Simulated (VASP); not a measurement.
Input of a VASP 6.6.1 run:

INCAR

```
SYSTEM = SnP
ALGO     = Normal         ! electronic algorithm
EDIFF    = 1E-6           ! SCF threshold, eV
ENCUT    = 520            ! plane-wave cutoff, eV
ISIF     = 2              ! what is computed and relaxed
ISMEAR   = 0              ! smearing method
LASPH    = .True.         ! aspherical terms in the spheres
LCHARG   = .False.        ! write CHGCAR
LREAL    = .False.        ! projectors in reciprocal space
LWAVE    = .False.        ! write WAVECAR
NBANDS   = 16             ! bands
NELM     = 80             ! most SCF steps
PREC     = Accurate       ! precision mode
SIGMA    = 0.02           ! smearing width, eV
```

File KPOINTS:

```
k-points
0
Gamma
  10 10 10
  0 0 0
```

File POSCAR:

```
SnP
1.0
   -1.9203422812      1.9203422812      3.0350411077
    1.9203422812     -1.9203422812      3.0350411077
    1.9203422812      1.9203422812     -3.0350411077
Sn P
1 1
Direct
    0.0006089000      0.0006089000      0.0000000000
    0.5713921000      0.5713921000      0.0000000000
```

Potentials or basis: VASP PAW LDA potentials, release 64 (Sn_d, P).

Run with:

```console
$ cat potpaw_LDA.64/Sn_d/POTCAR potpaw_LDA.64/P/POTCAR > POTCAR
$ mpirun -np 1 vasp_std > vasp.out
```

Q: Estimate the pressure.

A: -3.2 GPa.

Q: Estimate the band gap on the k mesh.

A: None (metal or under the smearing width).

Q: Predict the largest force.

A: 0.054 eV/Å.

Forces on the atoms (eV/Å):
```
Sn   0.000  0.000  0.054
P    0.000  0.000 -0.054
```

The LDA single point behind this (2 atoms in its input) took 65 s of wall time on one MPI rank of Intel Xeon Platinum 8488C (Sapphire Rapids). The host was shared with other jobs, which can slow a run.
